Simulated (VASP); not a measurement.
# PtS (P4_2/mmc) in VASP: further runs

One crystal, PtS, is run at these levels: PBEsol; tasks: single point.

Program: VASP 6.6.1. These are calculated values, not measurements. Logs are shortened: lines on timing, memory, paths and dates and some standing lists are left out, and cuts for length are marked.

**1. The structure**

Symmetry: P4_2/mmc, No. 131, tetragonal system. The conventional cell has a = 3.494 Å, b = 3.494 Å, c = 6.116 Å, α = 90.00°, β = 90.00°, γ = 90.00°. Pt (site symmetry mmm) has 4 S at 2.32 Å as nearest neighbours. S (site symmetry -4m2) is surrounded by 4 Pt at 2.32 Å.

The cell comes from a database or a generator and needn't be the stable form of this composition.

**2. Single point, PBEsol**

Input file INCAR:

```
PREC = Accurate
ENCUT = 400
EDIFF = 1E-6
ISMEAR = 0
SIGMA = 0.05
LREAL = F
LASPH = T
NELM = 100
ALGO = Normal
ISIF = 2
LWAVE = F
LCHARG = F
GGA = PS
NBANDS = 24
ADDGRID = F
```

Input file KPOINTS:

```
Automatic mesh
0
Gamma
  7 7 4
```

Input file POSCAR:

```
PtS
1.0
    3.4944617300      0.0000000000      0.0000000000
    0.0000000000      3.4944617300      0.0000000000
    0.0000000000      0.0000000000      6.1162938900
Pt S
2 2
Direct
    0.0000000000      0.5000000000      0.0000000000
    0.5000000000      0.0000000000      0.5000000000
    0.0000000000      0.0000000000      0.2500000000
    0.0000000000      0.0000000000      0.7500000000
```

Potentials or basis: VASP PAW PBE potentials, release 64 (Pt, S).

Run with:

```console
cat potpaw_PBE.64/Pt/POTCAR potpaw_PBE.64/S/POTCAR > POTCAR
mpirun -np 1 vasp_std > vasp.out
```

OUTCAR:

```text
PREC = Accurate
   ENCUT = 400
   EDIFF = 1E-6
   ISMEAR = 0
   LREAL = F
   LASPH = T
   NELM = 100
   ISIF = 2
   GGA = PS

 Found     30 irreducible k-points:

 Following reciprocal coordinates:
            Coordinates               Weight
  0.000000  0.000000  0.000000      1.000000
  0.142857  0.000000  0.000000      4.000000
  0.285714  0.000000  0.000000      4.000000
  0.428571  0.000000  0.000000      4.000000
  0.142857  0.142857  0.000000      4.000000
  0.285714  0.142857  0.000000      8.000000
   k-points           NKPTS =     30   k-points in BZ     NKDIM =     30   number of bands    NBANDS=     24
   number of dos      NEDOS =    301   number of ions     NIONS =      4
   total plane-waves  NPLWV =  23040
   dimension x,y,z NGX =    24 NGY =   24 NGZ =   40
   dimension x,y,z NGXF=    48 NGYF=   48 NGZF=   80
   ions per type =               2   2
   NGX,Y,Z   is equivalent  to a cutoff of  11.42, 11.42, 10.87 a.u.
   NGXF,Y,Z  is equivalent  to a cutoff of  22.84, 22.84, 21.74 a.u.
 SYSTEM =  unknown system
   PREC   = accura    normal or accurate (medium, high low for compatibility)
   ISTART =      0    job   : 0-new  1-cont  2-samecut
   ICHARG =      2    charge: 1-file 2-atom 10-const
   ISPIN  =      1    spin polarized calculation?
   LNONCOLLINEAR =      F non collinear calculations
   LSORBIT =      F    spin-orbit coupling
   LASPH  =      T    aspherical Exc in radial PAW
   ENCUT  =  400.0 eV  29.40 Ry    5.42 a.u.   5.70  5.70  9.97*2*pi/ulx,y,z
   NELM   =    100;   NELMIN=  2; NELMDL= -5     # of ELM steps
   EDIFF  = 0.1E-05   stopping-criterion for ELM
   LREAL  =      F    real-space projection
   EDIFFG = 0.1E-04   stopping-criterion for IOM
   NSW    =      0    number of steps for IOM
   IBRION =     -1    ionic relax: 0-MD 1-quasi-New 2-CG
   NFREE  =      0    steps in history (QN), initial steepest desc. (CG)
   ISIF   =      2    stress and relaxation
   ISYM   =      2    0-nonsym 1-usesym 2-fastsym
   POTIM  = 0.5000    time-step for ionic-motion
   TEBEG  =    0.0;   TEEND  =   0.0 temperature during run
   PSTRESS=    0.0 pullay stress
   NELECT =      32.0000    total number of electrons
   NUPDOWN=      -1.0000    fix difference up-down
   EMIN   =  10.00;   EMAX   =-10.00  energy-range for DOS
   EFERMI =   0.00;   METHOD = LEGACY
   ISMEAR =     0;   SIGMA  =   0.05  broadening in eV -4-tet -1-fermi 0-gaus
   EFERMI_NEDOS =   21; number of points for ismear=-14 and -15
   IALGO  =     38    algorithm
   IMIX   =      4    mixing-type and parameters
     AMIX     =   0.40;   BMIX     =  1.00
     AMIX_MAG =   1.60;   BMIX_MAG =  1.00
  volume/ion in A,a.u.               =      18.67       126.00
  Fermi-wavevector in a.u.,A,eV,Ry     =   1.234171  2.332244 20.724081  1.523177
  Thomas-Fermi vector in A             =   2.368871
   LORBIT       =      0    0 simple, 1 ext, 2 COOP (PROOUT), +10 PAW based schemes
   GGA     = PS    functional components
   LHFCALC =     F    Hartree Fock is set to
   AEXX    =    0.0000 exact exchange contribution
   IVDW    =     0    specifies the selected vdW correction
   LEPSILON=     F    determine dielectric tensor
   LRPA    =     F    only Hartree local field effects (RPA)
 non-spin polarized calculation
 Gauss-broadening in eV      SIGMA  =   0.05
  energy-cutoff  :      400.00
  volume of cell :       74.69
 maximum number of plane-waves:      1370
 NGX is ok and might be reduce to    24
   NGX = 11   NGY = 11   NGZ = 19

 number of electron      31.9999989 magnetization

 Free energy of the ion-electron system (eV)
  ---------------------------------------------------
  ext. energy  EPLUGINS =         0.00000000
  ---------------------------------------------------
  free energy    TOTEN  =       -24.46863371 eV

  energy without entropy =      -24.46863371  energy(sigma->0) =      -24.46863371

 E-fermi :   6.6737     XC(G=0): -11.0354

 val. band max:        6.4213971377   @ k =   0.4286   0.4286   0.0000
 cond. band min:       7.0293295418   @ k =   0.4286   0.4286   0.0000
 fundamental gap:      0.6079324041
 Fermi energy:         6.6737187855

 k-point     1 :       0.0000    0.0000    0.0000
  band No.  band energies     occupation
      1      -8.8345      2.00000
      2      -6.6759      2.00000
      3      -2.2829      2.00000
      4       0.2878      2.00000
      5       0.2878      2.00000
      6       2.2771      2.00000
[... 16 lines left out ...]
     23      14.1643      0.00000
     24      14.1643      0.00000

 k-point     2 :       0.1429    0.0000    0.0000
  band No.  band energies     occupation
      1      -8.6895      2.00000
      2      -6.7187      2.00000
      3      -2.0835      2.00000
      4       0.3311      2.00000
      5       0.3602      2.00000
      6       1.9373      2.00000
[... 16 lines left out ...]
     23      14.5015      0.00000
     24      14.5143      0.00000

 k-point     3 :       0.2857    0.0000    0.0000
  band No.  band energies     occupation
      1      -8.3338      2.00000
      2      -6.8152      2.00000
      3      -1.5724      2.00000
      4       0.4318      2.00000
      5       0.6414      2.00000
      6       0.6493      2.00000
[... 16 lines left out ...]
     23      15.2355      0.00000
     24      16.3020      0.00000

 k-point     4 :       0.4286    0.0000    0.0000
  band No.  band energies     occupation
      1      -8.0092      2.00000
      2      -6.8926      2.00000
      3      -1.0045      2.00000
      4      -0.3676      2.00000
      5       0.5161      2.00000
      6       1.1469      2.00000
[... 16 lines left out ...]
     23      15.5020      0.00000
     24      16.0871      0.00000

 k-point     5 :       0.1429    0.1429    0.0000
  band No.  band energies     occupation
      1      -8.5422      2.00000
      2      -6.7601      2.00000
      3      -1.8796      2.00000
      4       0.2407      2.00000
      5       0.5652      2.00000
      6       1.9243      2.00000
[... 16 lines left out ...]
     23      14.5510      0.00000
     24      15.1519      0.00000

 k-point     6 :       0.2857    0.1429    0.0000
  band No.  band energies     occupation
      1      -8.1798      2.00000
      2      -6.8535      2.00000
      3      -1.3573      2.00000
      4       0.2887      2.00000
      5       0.6492      2.00000
      6       0.8927      2.00000
[... 16 lines left out ...]
     23      14.3454      0.00000
     24      15.7138      0.00000

 [... further k-points ...]
[... 5 lines left out ...]
  --------------------------------------------------------------------------------------
  -------------------------------------------------------------------------------------
  Total       -1.2481409     -1.2481409     -1.9030903     -0.0000000      0.0000000      0.0000000
  in kB      -26.7747416    -26.7747416    -40.8245168     -0.0000000      0.0000000      0.0000000
  external PRESSURE =     -31.4580000 kB  Pullay stress =       0.0000000 kB

 VOLUME and BASIS-vectors are now :
 -----------------------------------------------------------------------------
  energy-cutoff  :      400.00
  volume of cell :       74.69
      direct lattice vectors                 reciprocal lattice vectors
     3.494461730  0.000000000  0.000000000     0.286167106  0.000000000  0.000000000
     0.000000000  3.494461730  0.000000000     0.000000000  0.286167106  0.000000000
     0.000000000  0.000000000  6.116293890     0.000000000  0.000000000  0.163497703

 POSITION                                       TOTAL-FORCE (eV/Angst)
 -----------------------------------------------------------------------------------
      0.00000      1.74723      0.00000        -0.000000      0.000000      0.000000
      1.74723      0.00000      3.05815        -0.000000      0.000000      0.000000
      0.00000      0.00000      1.52907         0.000000     -0.000000      0.000000
      0.00000      0.00000      4.58722        -0.000000      0.000000      0.000000
 -----------------------------------------------------------------------------------
    total drift:                                0.000000      0.000000     -0.000000

  FREE ENERGIE OF THE ION-ELECTRON SYSTEM (eV)
  ---------------------------------------------------
  free  energy   TOTEN  =       -24.4686337128 eV

  energy  without entropy=      -24.4686337128  energy(sigma->0) =      -24.46863371
```

Run time: 21 s. Hardware: 1 thread of Intel Xeon Platinum 8375C at 2.90GHz (Ice Lake), shared host; peak memory 0.17 GiB.

The run converged, but some of its settings lie outside the range that counts as converged, so its numbers aren't taken as properties of the crystal.

Results:

- Free energy: -24.4686 eV
- Pressure: -3.1 GPa
- Band gap on the k mesh: 0.61 eV, direct

Caveat: the PAW data sets were made with another functional, which shifts forces and pressure a little; spin-orbit coupling is left out, which moves the levels of the heavy elements; an odd mesh through Γ misses points on the zone boundary, where band edges often lie.

**3. Single point, PBEsol**

Changes to INCAR since step 2:

```diff
@@ -1,3 +1,3 @@
 PREC = Accurate
-ENCUT = 400
+ENCUT = 450
 EDIFF = 1E-6
```

KPOINTS is that of step 2.

POSCAR is that of step 2.

Potentials or basis: VASP PAW PBE potentials, release 64 (Pt, S).

Run with:

```console
cat potpaw_PBE.64/Pt/POTCAR potpaw_PBE.64/S/POTCAR > POTCAR
mpirun -np 1 vasp_std > vasp.out
```

Wall time 25 s (1 thread of Intel Xeon Platinum 8375C at 2.90GHz (Ice Lake), shared host); peak memory 0.18 GiB.

These settings aren't checked as converged: the numbers below hold their error.

Results:

| Quantity | Value |
| --- | --- |
| Free energy | -24.4692 eV |
| Pressure | -3.1 GPa |
| Band gap on the k mesh | 0.61 eV, direct |

Caveat: the PAW data sets were made with another functional, which shifts forces and pressure a little; spin-orbit coupling is left out, which moves the levels of the heavy elements; an odd mesh through Γ misses points on the zone boundary, where band edges often lie.

**4. Single point, PBEsol**

Changes to INCAR since step 3:

```diff
@@ -1,3 +1,3 @@
 PREC = Accurate
-ENCUT = 450
+ENCUT = 250
 EDIFF = 1E-6
```

Input file KPOINTS:

```
Automatic mesh
0
Gamma
  9 9 6
```

POSCAR is that of step 3.

Potentials or basis: VASP PAW PBE potentials, release 64 (Pt, S).

Run with:

```console
cat potpaw_PBE.64/Pt/POTCAR potpaw_PBE.64/S/POTCAR > POTCAR
mpirun -np 1 vasp_std > vasp.out
```

OUTCAR:

```text
PREC = Accurate
   ENCUT = 250
   EDIFF = 1E-6
   ISMEAR = 0
   LREAL = F
   LASPH = T
   NELM = 100
   ISIF = 2
   GGA = PS

 Found     60 irreducible k-points:

 Following reciprocal coordinates:
            Coordinates               Weight
  0.000000  0.000000  0.000000      1.000000
  0.111111  0.000000  0.000000      4.000000
  0.222222  0.000000  0.000000      4.000000
  0.333333  0.000000  0.000000      4.000000
  0.444444  0.000000  0.000000      4.000000
  0.111111  0.111111  0.000000      4.000000
[... 235 lines left out ...]
     24      14.6526      0.00000

 [... further k-points ...]
[... 5 lines left out ...]
  --------------------------------------------------------------------------------------
  -------------------------------------------------------------------------------------
  Total       -1.9314023     -1.9314023     -2.5301508      0.0000000      0.0000000      0.0000000
  in kB      -41.4318573    -41.4318573    -54.2760295      0.0000000      0.0000000      0.0000000
  external PRESSURE =     -45.7132480 kB  Pullay stress =       0.0000000 kB

 VOLUME and BASIS-vectors are now :
 -----------------------------------------------------------------------------
  energy-cutoff  :      250.00
  volume of cell :       74.69
      direct lattice vectors                 reciprocal lattice vectors
     3.494461730  0.000000000  0.000000000     0.286167106  0.000000000  0.000000000
     0.000000000  3.494461730  0.000000000     0.000000000  0.286167106  0.000000000
     0.000000000  0.000000000  6.116293890     0.000000000  0.000000000  0.163497703

 POSITION                                       TOTAL-FORCE (eV/Angst)
 -----------------------------------------------------------------------------------
      0.00000      1.74723      0.00000         0.000000     -0.000000     -0.000000
      1.74723      0.00000      3.05815         0.000000     -0.000000     -0.000000
      0.00000      0.00000      1.52907         0.000000     -0.000000      0.000000
      0.00000      0.00000      4.58722        -0.000000      0.000000     -0.000000
 -----------------------------------------------------------------------------------
    total drift:                                0.000000      0.000000     -0.000000

  FREE ENERGIE OF THE ION-ELECTRON SYSTEM (eV)
  ---------------------------------------------------
  free  energy   TOTEN  =       -24.4400172772 eV

  energy  without entropy=      -24.4400172772  energy(sigma->0) =      -24.44001728
```

OSZICAR:

```text
N       E                     dE             d eps       ncg     rms          rms(c)
DAV:   1     0.982059607254E+02    0.98206E+02   -0.97839E+03  2880   0.671E+02
DAV:   2    -0.212709780990E+02   -0.11948E+03   -0.11085E+03  3544   0.180E+02
DAV:   3    -0.255109201192E+02   -0.42399E+01   -0.42083E+01  3624   0.350E+01
DAV:   4    -0.255564912536E+02   -0.45571E-01   -0.45563E-01  3320   0.404E+00
DAV:   5    -0.255572954607E+02   -0.80421E-03   -0.80409E-03  3688   0.515E-01    0.204E+01
DAV:   6    -0.245653489600E+02    0.99195E+00   -0.30009E+00  2952   0.138E+01    0.107E+01
DAV:   7    -0.244653789522E+02    0.99970E-01   -0.25483E-01  3224   0.429E+00    0.502E+00
DAV:   8    -0.244408566943E+02    0.24522E-01   -0.50822E-02  3640   0.161E+00    0.573E-01
DAV:   9    -0.244399987695E+02    0.85792E-03   -0.34798E-03  3296   0.400E-01    0.325E-01
DAV:  10    -0.244400454877E+02   -0.46718E-04   -0.91500E-04  3480   0.171E-01    0.615E-02
DAV:  11    -0.244400217102E+02    0.23777E-04   -0.53389E-05  3416   0.411E-02    0.323E-02
DAV:  12    -0.244400176970E+02    0.40133E-05   -0.17115E-05  3480   0.228E-02    0.856E-03
DAV:  13    -0.244400172772E+02    0.41980E-06   -0.75191E-07  2208   0.558E-03
   1 F= -.24440017E+02 E0= -.24440017E+02  d E =-.851189E-11
```

It took 24 s on 1 thread of Intel Xeon Platinum 8375C at 2.90GHz (Ice Lake), shared host; peak memory 0.15 GiB.

The run converged, but a check on its numbers failed (symmetry, net force, bounds or a known fault of this set-up), so they aren't taken as properties of the crystal.

Caveat: the cutoff lies under the usual one of these potentials, so the numbers hold a large basis-set error; the PAW data sets were made with another functional, which shifts forces and pressure a little; spin-orbit coupling is left out, which moves the levels of the heavy elements; an odd mesh through Γ misses points on the zone boundary, where band edges often lie.

**5. The reference run**

An earlier run on the cell as given: functional PBE; potentials or basis VASP PAW PBE potentials, release 64 (Pt, S); cutoff 520 eV; k mesh 8 × 8 × 5; occupations fermi-dirac, width 0.05 eV; no spin polarisation.

* Pressure: 2.3 GPa
* Band gap on the k mesh: 0.40 eV, direct
